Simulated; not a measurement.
A plane-wave DFT run (scalar-relativistic PAW potentials unless the input names others): input and command.

```yaml
crystal:
  lattice:
    - [-3.3478797128, 3.3478797128, 2.9022877357]
    - [3.3478797128, -3.3478797128, 2.9022877357]
    - [3.3478797128, 3.3478797128, -2.9022877357]
  atoms:
    - { symbol: Ti, position: [0.25, 0.25, 0.0] }
    - { symbol: Ti, position: [0.75, 0.75, 0.0] }
    - { symbol: Sb, position: [0.6517837873, 0.1517837873, 0.8035675745] }
    - { symbol: Sb, position: [0.1517837873, 0.3482162127, 0.5] }
    - { symbol: Sb, position: [0.3482162127, 0.8482162127, 0.1964324255] }
    - { symbol: Sb, position: [0.8482162127, 0.6517837873, 0.5] }
basis:
  ecutwfc: 500
kpoints:
  mp_grid: { grid: [1, 1, 1] }
hamiltonian:
  xc: r2scan
scf:
  occupations: { method: gaussian, width: 0.1 }
  max_iter: 80
output:
  forces: true
  eigenvalues: true
  stress: true
```

```bash
dft run input.yaml --threads 1 --pin off --max-ram 2560MiB --backend cpu --events-out ev --progress --plain --runs-dir out
```

Abridged log:
```
Pseudopotentials: kind: paw
Pseudopotential: Ti, paw, valence charge 12, recommended cutoff 500 eV (meta_gga)
Pseudopotential: Sb, paw, valence charge 15, recommended cutoff 500 eV (meta_gga)
Functional definition: r2SCAN
Crystal: 6 atoms, lattice volume = 130.119 Å³
Basis set: ecut = 500 eV, 3267 PW (Γ), exchange–correlation on 180×180×180 points (64 copies of the dense FFT grid, shifted against one another)
Bands: 51, of which v1, the nominal top of the filled ones, is band 42 counted from 1 (41 counted from 0)
Symmetry: 16 space group operations
Space group: I4/mcm (ITA 140), of the structure as read, at distance tolerance 5.1e-5 Å
k-points: 1
Initial density: superposition of atomic densities (neutral atoms: chi_scale 0, normalization atom), corrected by the library's trained network
Initial wavefunctions: pseudopotential atomic-orbital guess
Functional: x = r2scan, c = r2scan; τ floored in thin density (d = 2e-4 eV/Å³)
SCF iter   1: F=—  HF=-31014.951998 eV  |F-HF|=—  |Δ(HF+E_count)|=         —  Δρ=4.59e-2  dr2=5.48e0  dr2_τ=1.16e-1  ethr=1.77e-3  ⟨swp⟩=9.0  Hψ=234  notcnv=0
SCF iter   2: F=—  HF=-31014.023787 eV  |F-HF|=—  |Δ(HF+E_count)|=   9.28e-1  Δρ=1.83e-2  dr2=3.64e-1  dr2_τ=5.89e-2  ethr=1.77e-3  ⟨swp⟩=3.0  Hψ=116  notcnv=0  defer=1
SCF iter   3: F=—  HF=-31014.089971 eV  |F-HF|=—  |Δ(HF+E_count)|=   6.62e-2  Δρ=9.81e-3  dr2=9.20e-2  dr2_τ=5.13e-3  ethr=4.34e-4  ⟨swp⟩=2.0  Hψ=65  notcnv=0  defer=1
automatic band count: iteration 3 solves 50 bands in place of 51: the levels show a gap, and the empty bands left out lie too high to hold charge; the band table lists the bands solved (type scf.n_extra_bands for more)
SCF iter   4: F=—  HF=-31014.111404 eV  |F-HF|=—  |Δ(HF+E_count)|=   2.14e-2  Δρ=1.25e-3  dr2=1.94e-3  dr2_τ=7.75e-5  ethr=1.10e-4  ⟨swp⟩=2.0  Hψ=69  notcnv=0
automatic band count: iteration 4 solves 49 bands in place of 50: the levels show a gap, and the empty bands left out lie too high to hold charge; the band table lists the bands solved (type scf.n_extra_bands for more)
SCF iter   5: F=—  HF=-31014.112380 eV  |F-HF|=—  |Δ(HF+E_count)|=   9.76e-4  Δρ=3.71e-4  dr2=2.39e-4  dr2_τ=1.15e-5  ethr=2.31e-6  ⟨swp⟩=3.0  Hψ=91  notcnv=0
SCF iter   6: F=—  HF=-31014.112438 eV  |F-HF|=—  |Δ(HF+E_count)|=   5.79e-5  Δρ=9.44e-5  dr2=9.34e-6  dr2_τ=6.92e-7  ethr=2.84e-7  ⟨swp⟩=2.0  Hψ=63  notcnv=0
SCF iter   7: F=—  HF=-31014.112421 eV  |F-HF|=—  |Δ(HF+E_count)|=   1.66e-5  Δρ=2.83e-5  dr2=1.12e-6  dr2_τ=4.23e-8  ethr=1.11e-8  ⟨swp⟩=2.0  Hψ=83  notcnv=0
SCF iter   8: F=—  HF=-31014.112422 eV  |F-HF|=—  |Δ(HF+E_count)|=   8.73e-7  Δρ=7.95e-6  dr2=1.61e-7  dr2_τ=3.89e-9  ethr=1.33e-9  ⟨swp⟩=3.0  Hψ=91  notcnv=0
SCF iter   9: F=-31014.112422 eV  HF=-31014.112422 eV  |F-HF|=6.51e-10  |Δ(HF+E_count)|=   4.30e-9  Δρ=1.12e-6  dr2=1.85e-9  dr2_τ=3.21e-11  ethr=1.19e-10  ⟨swp⟩=4.0  Hψ=151  notcnv=0
SCF 1 converged in 9 iterations: F = -31014.112422 eV  dr2 = 1.85e-9
SCF converged after 9 iterations
Free energy (F): -31014.112422 eV
Harris-Foulkes:  -31014.112422 eV  (|F-HF|=6.51e-10)
Internal energy: -31014.112422 eV  (E = F + TS)
E sigma→0 (E₀):  -31014.112422 eV
Fermi energy:    12.372722 eV
--- Forces (eV/Å), atoms counted from 1 ---
  atom   1  Ti     0.00000000     0.00000000     0.00000000
  atom   2  Ti     0.00000000     0.00000000     0.00000000
  atom   3  Sb    -0.97558136    -0.97558136     0.00000000
  atom   4  Sb     0.97558136    -0.97558136     0.00000000
  atom   5  Sb     0.97558136     0.97558136     0.00000000
  atom   6  Sb    -0.97558136     0.97558136     0.00000000
--- Stress (GPa, compression-positive) ---
       -6.123983       0.000000       0.000000
        0.000000      -6.123983       0.000000
        0.000000       0.000000     -12.595304
  P = ⅓ Tr σ = -8.2811 GPa (-82.811 kbar)
```

Problem. What is wrong with this input?

Solution. The fault is one k-point for a small cell (kpoints.mp_grid.grid: [8, 8, 8] → [1, 1, 1], the first being the value of the sound run). Setting it back cures it. The run converged all the same, with an energy at zero smearing 1.1 eV/atom below the reference's, pressure -8.28 GPa, largest force 1.380 eV/Å, gap on the mesh 1.58 eV, so convergence alone doesn't show that an input is right. A reference run from the same start on usual settings converged with pressure -0.01 GPa, largest force 0.002 eV/Å, no gap on the mesh.

Time and hardware: of two timed runs behind this (inputs of 6 atoms), the shorter needed 3.9 s of wall time and the longer 3.5 min, on one thread of Arm Neoverse V2 (where recorded). Among them: r2SCAN single point, 3.5 min. Some hosts were shared with other jobs. The program was a development build.
